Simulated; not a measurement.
# BaSrO2 (P4/mmm): equation of state

How stiff is BaSrO2 in PBE, and what volume does it want? The cell is scaled to several volumes.

Program: an electronic-structure code. These are calculated values, not measurements. Logs are shortened: lines on timing, memory, paths and dates and some standing lists are left out, and cuts for length are marked.

### Step 1. The crystal as given

Symmetry: P4/mmm, No. 123, tetragonal system. Conventional cell: a = 3.842 Å, b = 3.842 Å, c = 5.428 Å, α = 90.00°, β = 90.00°, γ = 90.00°. Ba (site symmetry 4/mmm) has 6 O at 2.71 to 2.72 Å as nearest neighbours. Sr (site symmetry 4/mmm) is surrounded by 6 O at 2.71 to 2.72 Å. O (site symmetry 4/mmm) has 2 Sr at 2.71 Å and 4 Ba at 2.72 Å as nearest neighbours. O (site symmetry 4/mmm) is surrounded by 2 Ba at 2.71 Å and 4 Sr at 2.72 Å.

The cell comes from a database or a generator and needn't be the stable form of this composition.

### Step 2. Single point, PBE, 18.83 Å³/atom (volume scaled by 0.94)

The input, input.yaml:

```yaml
crystal:
  lattice:
    - [3.7634297489, 0.0, 0.0]
    - [0.0, 3.7634297489, 0.0]
    - [0.0, 0.0, 5.3169955217]
  atoms:
    - { symbol: Ba, position: [0.5, 0.5, 0.5] }
    - { symbol: Sr, position: [0.0, 0.0, 0.0] }
    - { symbol: O, position: [0.0, 0.0, 0.5] }
    - { symbol: O, position: [0.5, 0.5, 0.0] }
hamiltonian:
  xc: pbe
  pseudopotentials: { kind: paw }
kpoints:
  mp_grid: { grid: [7, 7, 5] }
scf:
  occupations: { method: fermi_dirac, width: 0.05 }
output:
  forces: true
  stress: true
  eigenvalues: true
```

Potentials or basis: built-in PAW.

Command:

```sh
dft run input.yaml --threads 2 --pin off --max-ram 5120MiB --backend cpu --events-out ev --progress --plain --runs-dir out
```

The program printed:

```text
Warning: RAYON_NUM_THREADS=2 ignored (pool sized by the plan → 2); use --threads N
Engine: dft, aarch64-unknown-linux-gnu
Pseudopotentials: kind: paw
Pseudopotential: Ba, paw, valence charge 10, recommended cutoff 420 eV (normal), Ba.paw
Pseudopotential: Sr, paw, valence charge 10, recommended cutoff 420 eV (normal), Sr.paw
Pseudopotential: O, paw, valence charge 6, recommended cutoff 420 eV (normal), O.paw
Functional definition: PBE
  parameter kappa = 0.804
  parameter beta = 0.06672455060314922
  exchange = pbe_x(kappa = kappa, mu = beta*pi^2/3)
  correlation = pbe_c(beta = beta)
Crystal: 4 atoms, lattice volume = 75.307 Å³
Basis set: ecut = 420 eV, 1465 PW (Γ), exchange–correlation on 54×54×72 points (8 copies of the dense FFT grid, shifted against one another)
Bands: 20, of which v1, the nominal top of the filled ones, is band 16 counted from 1 (15 counted from 0)
Symmetry: 16 space group operations
Space group: P4/mmm (ITA 123), of the structure as read, at distance tolerance 4.2e-5 Å
k-points: 30 of 245
Non-local potential: Ba, projectors of the file, l = 0: 3, l = 1: 2, l = 2: 2, l = 3: 2
Non-local potential: Sr, projectors of the file, l = 0: 3, l = 1: 2, l = 2: 2
Non-local potential: O, projectors of the file, l = 0: 2, l = 1: 2, l = 2: 1
PAW form: soft (Blöchl's): semilocal exchange-correlation on the pseudo side does not see the compensation charge
PAW one-centre angular grid: Ba, 194 points (default); XC on 64 Gauss nodes
PAW one-centre angular grid: Sr, 110 points (default); XC on 64 Gauss nodes
PAW one-centre angular grid: O, 110 points (default); XC on 64 Gauss nodes
Initial density: superposition of atomic densities (neutral atoms: chi_scale 0, normalization atom), corrected by the library's trained network
Initial wavefunctions: pseudopotential atomic-orbital guess
Functional: x = pbe(κ = 0.804, μ = 0.2195149727645171), c = pbe(β = 0.06672455060314922)
SCF iter   1: F=—  HF=-10633.954761 eV  |F-HF|=—  |Δ(HF+E_count)|=         —  Δρ=1.55e-3  dr2=3.36e-3  ethr=1.77e-3  ⟨swp⟩=7.7  Hψ=3719  notcnv=0
preconditioner: auto → Resta (q_TF=auto, 2.366 Å⁻¹)  ε∞=3.9  [insulator: Δε(μ)=2.220 eV  Ē_g=13.404 eV  σ=0.050 eV  W_gap=1.00  n_scr=20 (ndim 8)  ℏωp=22.6 eV  f_vac=0.000  D(μ)=0.00/eV (n_scr^D=0)  ε∞_Penn≈3.9]
SCF iter   2: F=—  HF=-10633.954942 eV  |F-HF|=—  |Δ(HF+E_count)|=   1.82e-4  Δρ=9.44e-4  dr2=8.09e-4  ethr=1.05e-5  ⟨swp⟩=2.4  Hψ=1334  notcnv=0
SCF iter   3: F=—  HF=-10633.954870 eV  |F-HF|=—  |Δ(HF+E_count)|=   7.19e-5  Δρ=4.45e-4  dr2=2.97e-4  ethr=2.53e-6  ⟨swp⟩=2.0  Hψ=859  notcnv=0
SCF iter   4: F=—  HF=-10633.954814 eV  |F-HF|=—  |Δ(HF+E_count)|=   5.63e-5  Δρ=1.21e-4  dr2=3.84e-5  ethr=9.28e-7  ⟨swp⟩=2.5  Hψ=938  notcnv=0
SCF iter   5: F=—  HF=-10633.954697 eV  |F-HF|=—  |Δ(HF+E_count)|=   1.17e-4  Δρ=6.34e-5  dr2=3.28e-6  ethr=1.20e-7  ⟨swp⟩=2.3  Hψ=957  notcnv=0
SCF iter   6: F=—  HF=-10633.954699 eV  |F-HF|=—  |Δ(HF+E_count)|=   1.78e-6  Δρ=4.46e-5  dr2=1.19e-6  ethr=1.03e-8  ⟨swp⟩=2.1  Hψ=1009  notcnv=0
SCF iter   7: F=-10633.954698 eV  HF=-10633.954698 eV  |F-HF|=1.34e-8  |Δ(HF+E_count)|=   1.66e-7  Δρ=6.56e-6  dr2=3.09e-8  ethr=3.13e-10  ⟨swp⟩=5.1  Hψ=3404  notcnv=0
SCF 1 converged in 7 iterations: F = -10633.954698 eV  dr2 = 3.09e-8
SCF converged after 7 iterations
Free energy (F): -10633.954698 eV
Harris-Foulkes:  -10633.954698 eV  (|F-HF|=1.34e-8)
Internal energy: -10633.954698 eV  (E = F + TS)
E sigma→0 (E₀):  -10633.954698 eV
Fermi energy:    10.028380 eV
--- Per-component energies (eV) ---
  E_band       = -66.898915
  E_kinetic    = 769.267205
  E_local      = -1422.416715  (includes V_loc(G=0)·N_el)
  E_nonlocal   = 355.382755
  E_hartree    = 435.067684
  E_xc         = -493.783413
  E_vxc        = -492.279139  (∫ρ·V_xc dr)
  E_paw        = -8235.990893  (= ΣΔE_a)
  E_vpaw       = -146.991207  (= ΣTr[D̂ρ^β])
  E_aug_tail   = 0.004774  (compensation charges beyond the density's cutoff)
  E_ewald      = -2041.486096
  E_smearing   = -0.000000  (= −TS)
  E_closure    = 0.000000  (closes the sum)
  Σ components = -10633.954698   (vs F -10633.954698, Δ=0.00e0)
--- Forces (eV/Å), atoms counted from 1 ---
  atom   1  Ba     0.00000000    -0.00000000    -0.00000000
  atom   2  Sr    -0.00000000     0.00000000     0.00000000
  atom   3  O      0.00000000     0.00000000     0.00000000
  atom   4  O     -0.00000000    -0.00000000    -0.00000000
  max |Σ_I F_I| component: 4.23e-29 eV/Å
--- Stress (GPa, compression-positive) ---
        3.884520       0.000000      -0.000000
        0.000000       3.884520       0.000000
       -0.000000       0.000000       3.868387
  P = ⅓ Tr σ = 3.8791 GPa (38.791 kbar)
--- Band table (eV; the first three rows and the last of 30) ---
  k-point 0: bands = ["-24.6126", "-16.4209", "-6.8011", "-6.7691", "-6.5393", "-6.5393", "-6.4690", "-1.9517", "-1.3322", "-1.3322", "8.0174", "8.0406", "8.0406", "8.5112", "8.5112", "8.6087", "11.0673", "12.1552", "13.9482", "13.9482"]
  k-point 1: bands = ["-24.6121", "-16.4197", "-7.1499", "-6.8265", "-6.5371", "-6.5371", "-6.0882", "-1.7273", "-1.3371", "-1.3371", "7.6301", "8.0002", "8.0002", "8.0829", "8.4857", "8.4857", "11.2374", "12.6618", "13.4532", "14.3522"]
  k-point 2: bands = ["-24.6113", "-16.4177", "-7.3768", "-7.0011", "-6.5335", "-6.5335", "-5.7111", "-1.3601", "-1.3450", "-1.3450", "7.1106", "7.3287", "7.9402", "7.9402", "8.4448", "8.4448", "11.7264", "12.5590", "13.4518", "14.7509"]
  k-point 29: bands = ["-24.5570", "-16.1469", "-7.4772", "-7.2865", "-6.8671", "-6.5095", "-5.7606", "-2.3588", "-2.2237", "-1.0759", "7.0990", "7.3314", "7.5067", "7.5657", "8.5642", "8.8251", "12.9547", "13.0808", "14.6475", "14.7086"]
```

Wall time 1.4 s (2 threads of Arm Neoverse V2, shared host); peak memory 0.35 GiB.

What came out:

```yaml
Free_energy: -10633.9547 eV
Pressure: 3.9 GPa
Band_gap_on_the_k_mesh: 2.18 eV, indirect (least direct gap 2.28 eV)
```

Caveat: odd divisions of the mesh miss points on the zone boundary, where band edges often lie, so the gap on the mesh can be too wide; the pressure holds a Pulay correction of +0.3 GPa for the finite cutoff; spin-orbit coupling is left out, which moves the levels of the heavy elements.

### Step 3. Single point, PBE, 19.23 Å³/atom (volume scaled by 0.96)

Edit input.yaml of step 2 so:

```diff
@@ -2,5 +2,5 @@
   lattice:
-    - [3.7634297489, 0.0, 0.0]
-    - [0.0, 3.7634297489, 0.0]
-    - [0.0, 0.0, 5.3169955217]
+    - [3.7899336485, 0.0, 0.0]
+    - [0.0, 3.7899336485, 0.0]
+    - [0.0, 0.0, 5.3544403859]
   atoms:
```

Potentials or basis: built-in PAW.

Command:

```sh
dft run input.yaml --threads 2 --pin off --max-ram 5120MiB --backend cpu --events-out ev --progress --plain --runs-dir out
```

Wall time 1.5 s (2 threads of Arm Neoverse V2, shared host); peak memory 0.35 GiB.

Results (log left out):

```
Free energy            : -10633.9840 eV
Pressure               : 2.0 GPa
Band gap on the k mesh : 2.25 eV, indirect (least direct gap 2.35 eV)
```

Caveat: odd divisions of the mesh miss points on the zone boundary, where band edges often lie, so the gap on the mesh can be too wide; the pressure holds a Pulay correction of +0.3 GPa for the finite cutoff; spin-orbit coupling is left out, which moves the levels of the heavy elements.

### Step 4. Single point, PBE, 19.63 Å³/atom (volume scaled by 0.98)

Edit input.yaml of step 3 so:

```diff
@@ -2,5 +2,5 @@
   lattice:
-    - [3.7899336485, 0.0, 0.0]
-    - [0.0, 3.7899336485, 0.0]
-    - [0.0, 0.0, 5.3544403859]
+    - [3.8160719479, 0.0, 0.0]
+    - [0.0, 3.8160719479, 0.0]
+    - [0.0, 0.0, 5.3913687279]
   atoms:
@@ -21 +21,5 @@
   eigenvalues: true
+  write_density: true
+  write_potential: true
+  elf: true
+  volumetric_format: npy
```

Potentials or basis: built-in PAW.

Command:

```sh
dft run input.yaml --threads 2 --pin off --max-ram 5120MiB --backend cpu --events-out ev --progress --plain --runs-dir out
```

The program printed:

```text
Warning: RAYON_NUM_THREADS=2 ignored (pool sized by the plan → 2); use --threads N
Engine: dft, aarch64-unknown-linux-gnu
Pseudopotentials: kind: paw
Pseudopotential: Ba, paw, valence charge 10, recommended cutoff 420 eV (normal), Ba.paw
Pseudopotential: Sr, paw, valence charge 10, recommended cutoff 420 eV (normal), Sr.paw
Pseudopotential: O, paw, valence charge 6, recommended cutoff 420 eV (normal), O.paw
Functional definition: PBE
  parameter kappa = 0.804
  parameter beta = 0.06672455060314922
  exchange = pbe_x(kappa = kappa, mu = beta*pi^2/3)
  correlation = pbe_c(beta = beta)
Crystal: 4 atoms, lattice volume = 78.511 Å³
Basis set: ecut = 420 eV, 1523 PW (Γ), exchange–correlation on 54×54×80 points (8 copies of the dense FFT grid, shifted against one another)
Bands: 20, of which v1, the nominal top of the filled ones, is band 16 counted from 1 (15 counted from 0)
Symmetry: 16 space group operations
Space group: P4/mmm (ITA 123), of the structure as read, at distance tolerance 4.3e-5 Å
k-points: 30 of 245
Non-local potential: Ba, projectors of the file, l = 0: 3, l = 1: 2, l = 2: 2, l = 3: 2
Non-local potential: Sr, projectors of the file, l = 0: 3, l = 1: 2, l = 2: 2
Non-local potential: O, projectors of the file, l = 0: 2, l = 1: 2, l = 2: 1
PAW form: soft (Blöchl's): semilocal exchange-correlation on the pseudo side does not see the compensation charge
PAW one-centre angular grid: Ba, 194 points (default); XC on 64 Gauss nodes
PAW one-centre angular grid: Sr, 110 points (default); XC on 64 Gauss nodes
PAW one-centre angular grid: O, 110 points (default); XC on 64 Gauss nodes
Initial density: superposition of atomic densities (neutral atoms: chi_scale 0, normalization atom), corrected by the library's trained network
Initial wavefunctions: pseudopotential atomic-orbital guess
Functional: x = pbe(κ = 0.804, μ = 0.2195149727645171), c = pbe(β = 0.06672455060314922)
SCF iter   1: F=—  HF=-10633.996106 eV  |F-HF|=—  |Δ(HF+E_count)|=         —  Δρ=1.24e-3  dr2=2.39e-3  ethr=1.77e-3  ⟨swp⟩=8.0  Hψ=3727  notcnv=0
preconditioner: auto → Resta (q_TF=auto, 2.349 Å⁻¹)  ε∞=3.8  [insulator: Δε(μ)=2.343 eV  Ē_g=13.297 eV  σ=0.050 eV  W_gap=1.00  n_scr=20 (ndim 8)  ℏωp=22.2 eV  f_vac=0.000  D(μ)=0.00/eV (n_scr^D=0)  ε∞_Penn≈3.8]
SCF iter   2: F=—  HF=-10633.995852 eV  |F-HF|=—  |Δ(HF+E_count)|=   2.54e-4  Δρ=8.02e-4  dr2=6.62e-4  ethr=7.47e-6  ⟨swp⟩=2.8  Hψ=1401  notcnv=0
SCF iter   3: F=—  HF=-10633.995836 eV  |F-HF|=—  |Δ(HF+E_count)|=   1.66e-5  Δρ=4.42e-4  dr2=2.50e-4  ethr=2.07e-6  ⟨swp⟩=2.1  Hψ=887  notcnv=0
SCF iter   4: F=—  HF=-10633.995806 eV  |F-HF|=—  |Δ(HF+E_count)|=   2.98e-5  Δρ=1.17e-4  dr2=3.87e-5  ethr=7.80e-7  ⟨swp⟩=2.4  Hψ=888  notcnv=0
SCF iter   5: F=—  HF=-10633.995741 eV  |F-HF|=—  |Δ(HF+E_count)|=   6.43e-5  Δρ=5.66e-5  dr2=2.67e-6  ethr=1.21e-7  ⟨swp⟩=2.3  Hψ=963  notcnv=0
SCF iter   6: F=—  HF=-10633.995744 eV  |F-HF|=—  |Δ(HF+E_count)|=   2.08e-6  Δρ=4.80e-5  dr2=1.48e-6  ethr=8.34e-9  ⟨swp⟩=2.0  Hψ=1017  notcnv=0
SCF iter   7: F=-10633.995743 eV  HF=-10633.995743 eV  |F-HF|=2.33e-8  |Δ(HF+E_count)|=   2.38e-7  Δρ=4.95e-6  dr2=1.51e-8  ethr=3.13e-10  ⟨swp⟩=9.5  Hψ=5373  notcnv=0
SCF 1 converged in 7 iterations: F = -10633.995743 eV  dr2 = 1.51e-8
SCF converged after 7 iterations
Free energy (F): -10633.995743 eV
Harris-Foulkes:  -10633.995743 eV  (|F-HF|=2.33e-8)
Internal energy: -10633.995743 eV  (E = F + TS)
E sigma→0 (E₀):  -10633.995743 eV
Fermi energy:    9.526634 eV
--- Per-component energies (eV) ---
  E_band       = -83.464682
  E_kinetic    = 766.297190
  E_local      = -1459.781202  (includes V_loc(G=0)·N_el)
  E_nonlocal   = 355.020036
  E_hartree    = 446.333747
  E_xc         = -492.844298
  E_vxc        = -490.999023  (∫ρ·V_xc dr)
  E_paw        = -8235.701917  (= ΣΔE_a)
  E_vpaw       = -146.674060  (= ΣTr[D̂ρ^β])
  E_aug_tail   = 0.004771  (compensation charges beyond the density's cutoff)
  E_ewald      = -2013.324070
  E_smearing   = -0.000000  (= −TS)
  E_closure    = 0.000000  (closes the sum)
  Σ components = -10633.995743   (vs F -10633.995743, Δ=0.00e0)
--- Forces (eV/Å), atoms counted from 1 ---
  atom   1  Ba     0.00000000     0.00000000     0.00000000
  atom   2  Sr     0.00000000     0.00000000     0.00000000
  atom   3  O     -0.00000000    -0.00000000     0.00000000
  atom   4  O      0.00000000    -0.00000000     0.00000000
  max |Σ_I F_I| component: 2.18e-29 eV/Å
--- Stress (GPa, compression-positive) ---
        0.365907       0.000000       0.000000
        0.000000       0.365907       0.000000
        0.000000       0.000000       0.338318
  P = ⅓ Tr σ = 0.3567 GPa (3.567 kbar)
--- Band table (eV; the first three rows and the last of 30) ---
  k-point 0: bands = ["-25.2303", "-17.0117", "-7.3774", "-7.1587", "-7.1552", "-7.1552", "-6.9044", "-2.5069", "-1.9479", "-1.9479", "7.5552", "7.5932", "7.5932", "8.0103", "8.0103", "8.0592", "10.6326", "11.4189", "13.3990", "13.3990"]
  k-point 1: bands = ["-25.2300", "-17.0106", "-7.6367", "-7.2254", "-7.1535", "-7.1535", "-6.6047", "-2.3070", "-1.9515", "-1.9515", "7.2023", "7.5541", "7.5541", "7.5616", "7.9880", "7.9880", "10.7970", "11.9177", "12.9307", "13.7831"]
  k-point 2: bands = ["-25.2294", "-17.0087", "-7.8469", "-7.3712", "-7.1507", "-7.1507", "-6.2780", "-1.9803", "-1.9575", "-1.9575", "6.7070", "6.8777", "7.4948", "7.4948", "7.9515", "7.9515", "11.2683", "12.0753", "12.7110", "13.9689"]
  k-point 29: bands = ["-25.1846", "-16.7826", "-7.9082", "-7.7271", "-7.4401", "-7.0131", "-6.3364", "-2.8609", "-2.7420", "-1.7324", "6.6908", "6.9171", "7.0676", "7.1044", "8.0174", "8.2572", "12.4297", "12.5465", "14.0406", "14.0903"]
```

Run time: 1.9 s. Hardware: 2 threads of Arm Neoverse V2, shared host; peak memory 0.36 GiB.

Results:

- Free energy: -10633.9957 eV
- Pressure: 0.4 GPa
- Band gap on the k mesh: 2.31 eV, indirect (least direct gap 2.41 eV)

Caveat: odd divisions of the mesh miss points on the zone boundary, where band edges often lie, so the gap on the mesh can be too wide; the pressure holds a Pulay correction of +0.3 GPa for the finite cutoff; spin-orbit coupling is left out, which moves the levels of the heavy elements.

### Step 5. Single point, PBE, 20.03 Å³/atom

Edit input.yaml of step 4 so:

```diff
@@ -2,5 +2,5 @@
   lattice:
-    - [3.8160719479, 0.0, 0.0]
-    - [0.0, 3.8160719479, 0.0]
-    - [0.0, 0.0, 5.3913687279]
+    - [3.841857, 0.0, 0.0]
+    - [0.0, 3.841857, 0.0]
+    - [0.0, 0.0, 5.427798]
   atoms:
@@ -21,5 +21 @@
   eigenvalues: true
-  write_density: true
-  write_potential: true
-  elf: true
-  volumetric_format: npy
```

Command:

```sh
dft run input.yaml --threads 2 --pin off --max-ram 5120MiB --backend cpu --events-out ev --progress --plain --runs-dir out
```

It took 1.6 s on 2 threads of Arm Neoverse V2, shared host; peak memory 0.36 GiB.

The run converged. Its results:

```
Free energy            : -10633.9918 eV
Pressure               : -1.1 GPa
Band gap on the k mesh : 2.37 eV, indirect (least direct gap 2.47 eV)
```

Caveat: odd divisions of the mesh miss points on the zone boundary, where band edges often lie, so the gap on the mesh can be too wide; spin-orbit coupling is left out, which moves the levels of the heavy elements.

### Step 6. Single point, PBE, 20.43 Å³/atom (volume scaled by 1.02)

Edit input.yaml of step 5 so:

```diff
@@ -2,5 +2,5 @@
   lattice:
-    - [3.841857, 0.0, 0.0]
-    - [0.0, 3.841857, 0.0]
-    - [0.0, 0.0, 5.427798]
+    - [3.8673005031, 0.0, 0.0]
+    - [0.0, 3.8673005031, 0.0]
+    - [0.0, 0.0, 5.4637447297]
   atoms:
```

Potentials or basis: built-in PAW.

Command:

```sh
dft run input.yaml --threads 2 --pin off --max-ram 5120MiB --backend cpu --events-out ev --progress --plain --runs-dir out
```

Wall time 1.5 s (2 threads of Arm Neoverse V2, shared host); peak memory 0.36 GiB.

It converged, with:

| Item | Value |
| --- | --- |
| Free energy | -10633.9737 eV |
| Pressure | -2.5 GPa |
| Band gap on the k mesh | 2.42 eV, indirect (least direct gap 2.52 eV) |

Caveat: odd divisions of the mesh miss points on the zone boundary, where band edges often lie, so the gap on the mesh can be too wide; spin-orbit coupling is left out, which moves the levels of the heavy elements.

### Step 7. Single point, PBE, 20.83 Å³/atom (volume scaled by 1.04)

Edit input.yaml of step 6 so:

```diff
@@ -2,5 +2,5 @@
   lattice:
-    - [3.8673005031, 0.0, 0.0]
-    - [0.0, 3.8673005031, 0.0]
-    - [0.0, 0.0, 5.4637447297]
+    - [3.8924135477, 0.0, 0.0]
+    - [0.0, 3.8924135477, 0.0]
+    - [0.0, 0.0, 5.4992245857]
   atoms:
```

Command:

```sh
dft run input.yaml --threads 2 --pin off --max-ram 5120MiB --backend cpu --events-out ev --progress --plain --runs-dir out
```

It took 1.5 s on 2 threads of Arm Neoverse V2, shared host; peak memory 0.36 GiB.

The run converged. Its results:

```yaml
Free_energy: -10633.9431 eV
Pressure: -3.6 GPa
Band_gap_on_the_k_mesh: 2.47 eV, indirect (least direct gap 2.57 eV)
```

Caveat: odd divisions of the mesh miss points on the zone boundary, where band edges often lie, so the gap on the mesh can be too wide; spin-orbit coupling is left out, which moves the levels of the heavy elements.

### Step 8. Single point, PBE, 21.23 Å³/atom (volume scaled by 1.06)

Edit input.yaml of step 7 so:

```diff
@@ -2,5 +2,5 @@
   lattice:
-    - [3.8924135477, 0.0, 0.0]
-    - [0.0, 3.8924135477, 0.0]
-    - [0.0, 0.0, 5.4992245857]
+    - [3.9172066591, 0.0, 0.0]
+    - [0.0, 3.9172066591, 0.0]
+    - [0.0, 0.0, 5.5342524383]
   atoms:
```

Command:

```sh
dft run input.yaml --threads 2 --pin off --max-ram 5120MiB --backend cpu --events-out ev --progress --plain --runs-dir out
```

It took 1.5 s on 2 threads of Arm Neoverse V2, shared host; peak memory 0.36 GiB.

It converged, with:

```
Free energy            : -10633.9012 eV
Pressure               : -4.7 GPa
Band gap on the k mesh : 2.51 eV, indirect (least direct gap 2.61 eV)
```

Caveat: odd divisions of the mesh miss points on the zone boundary, where band edges often lie, so the gap on the mesh can be too wide; spin-orbit coupling is left out, which moves the levels of the heavy elements.

### Step 9. Equation of state, PBE

Potentials or basis: built-in PAW.

This step only gathers the single runs of the series.

What came out:

```yaml
Equilibrium_volume: 19.72 Å³/atom
Bulk_modulus_at_fixed_shape_and_positions: 75 GPa
Pressure_derivative_of_the_bulk_modulus: 4.5
```

Energy against volume, from the lowest point:
| volume (Å³/atom) | energy (meV/atom) |
| --- | --- |
| 18.827 | 10.26 |
| 19.227 | 2.94 |
| 19.628 | 0.00 |
| 20.028 | 0.99 |
| 20.429 | 5.51 |
| 20.830 | 13.16 |
| 21.230 | 23.63 |

Caveat: the cell was scaled at fixed shape and fractional positions, which overstates the stiffness of a crystal with free parameters, most of all of layers and chains. The run has no spin-orbit coupling, so splittings on Ba are missing.
